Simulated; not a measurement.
**Straining RbH**

Method: DFT PBE, scalar-relativistic, plane waves, PAW. (420 eV cutoff, 6×6×4 k-mesh, Gaussian smearing of 0.02 eV, no spin polarisation)

Starting point, cell and atoms relaxed:

```yaml
crystal:
  lattice:
    - [3.02219, 3.02219, 0.00000]
    - [-3.02219, 3.02219, 0.00000]
    - [0.00000, 0.00000, 6.04438]
  atoms:
    - { symbol: Rb, position: [0.00000, 0.00000, 0.00000] }
    - { symbol: Rb, position: [0.50000, 0.50000, 0.50000] }
    - { symbol: H, position: [0.50000, 0.50000, 0.00000] }
    - { symbol: H, position: [0.00000, 0.00000, 0.50000] }
```

Deformation: shear that moves c along a by the strain times its height over the a-b plane, the cell held and the atoms relaxed, all within the symmetry that the strain leaves. Energies are extrapolated to zero smearing. Gaps are Kohn–Sham gaps over the whole zone.

| strain (%) | ΔE (meV/atom) | a (Å) | b (Å) | c (Å) | gap (eV) |
| --- | --- | --- | --- | --- | --- |
| +0.0 | 0.0 | 4.274 | 4.274 | 6.044 | 2.92 |
| +1.5 | 0.2 | 4.274 | 4.274 | 6.045 | 2.88 |
| +3.0 | 0.6 | 4.274 | 4.274 | 6.047 | 2.85 |
| +4.5 | 1.4 | 4.274 | 4.274 | 6.050 | 2.81 |
| +6.0 | 2.5 | 4.274 | 4.274 | 6.055 | 2.78 |
| +9.0 | 5.5 | 4.274 | 4.274 | 6.069 | 2.70 |

Task: What stiffness (1/V) d²E/dε² at zero strain does a cubic fit over all points give?

Result: A cubic fit gives (1/V) d²E/dε² = 8 GPa at zero strain (the shear constant for this plane and direction).

Timing: 12 of the runs behind this (inputs of 4 atoms) took 2.1 to 13 s of wall time each (median 5 s), on one thread (processor not recorded). The program was a development build.
